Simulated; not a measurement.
Single points with r2SCAN, PAW, spin-restricted, at the geometries given.

Question: Which of them gave these results: no gap, pressure -1.9 GPa, largest force 1.20 eV/Å, largest positive Bader charge +1.80 e?
A.
ZnS (500 eV, 8×8×8 mesh on the cell that ran, as a rule the primitive one, fermi-dirac 0.1 eV)
Space group F-43m (No. 216). a = 5.454 Å, b = 5.454 Å, c = 5.454 Å, α = 90.00°, β = 90.00°, γ = 90.00°
```json
{"atom": "Zn", "site": "4a", "symmetry": "-43m", "x": "0.0000", "y": "0.0000", "z": "0.0000"}
{"atom": "S", "site": "4d", "symmetry": "-43m", "x": "0.2500", "y": "0.2500", "z": "0.7500"}
```
B.
ZrMo2 (500 eV, 8×8×8 mesh on the cell that ran, as a rule the primitive one, fermi-dirac 0.1 eV)
Space group Fd-3m:1 (No. 227). a = 7.431 Å, b = 7.431 Å, c = 7.431 Å, α = 90.00°, β = 90.00°, γ = 90.00°
```json
{"atom": "Mo", "site": "16c", "symmetry": ".-3m", "x": "0.1250", "y": "0.1250", "z": "0.1250"}
{"atom": "Zr", "site": "8b", "symmetry": "-43m", "x": "0.0000", "y": "0.0000", "z": "0.5000"}
```
C.
YSi2Ru2 (500 eV, 9×9×9 mesh on the cell that ran, as a rule the primitive one, fermi-dirac 0.1 eV)
Space group I4/mmm (No. 139). a = 4.145 Å, b = 4.145 Å, c = 9.633 Å, α = 90.00°, β = 90.00°, γ = 90.00°
```csv
atom,site,symmetry,x,y,z
Ru,4d,-4m2,0.5000,0.0000,0.7500
Si,4e,4mm,0.5000,0.5000,0.8750
Y,2a,4/mmm,0.0000,0.0000,0.0000
```

Answer: C. The others gave ZrMo2: no gap, 14.4 GPa; ZnS: gap 2.54 eV, -2.6 GPa.

Origins: ZrMo2, a known structure type with other elements, at an estimated volume; ZnS, a database entry at a rescaled volume; YSi2Ru2, a known structure type with other elements, at an estimated volume.

Cost: 3 timed runs behind this (inputs of 2 to 6 atoms) took 23 to 88 s of wall time each, on one thread of Arm Neoverse V2 or Intel Xeon Platinum 8488C (Sapphire Rapids). Launch command: `dft run input.yaml --threads 1 --pin off --max-ram 2560MiB --backend cpu --events-out ev --progress --plain --runs-dir out`. The hosts were shared, and the program was a development build.
